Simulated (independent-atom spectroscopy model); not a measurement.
k-ratios are calculated against notional pure-element standards by Monte Carlo with 8000 tracks; absorption is included, secondary fluorescence is not, and H to Be give no line.

Q: At 25 keV and take-off angle 40° a compound of density 11.964 g/cm³ gives the k-ratios Bi Mα 0.350, Ir Mα 0.414, S Kα 0.0492. It holds only these elements. What is its simplest formula?

A: The composition follows by iterating the matrix correction: BiIrS, with mass fractions Bi 48.2 %, Ir 44.4 %, S 7.4 %. The matrix corrections, mass fraction over k-ratio, are Bi 1.38, Ir 1.07, S 1.50; the escaping fractions of the generated X-rays are Bi 0.45, Ir 0.53, S 0.44.

Run: 1.1 s of CPU time on 1 thread of Intel(R) Xeon(R) Processor @ 2.60GHz (shared host), peak memory 0.87 GiB. The time includes the standards where they had not yet been cached.
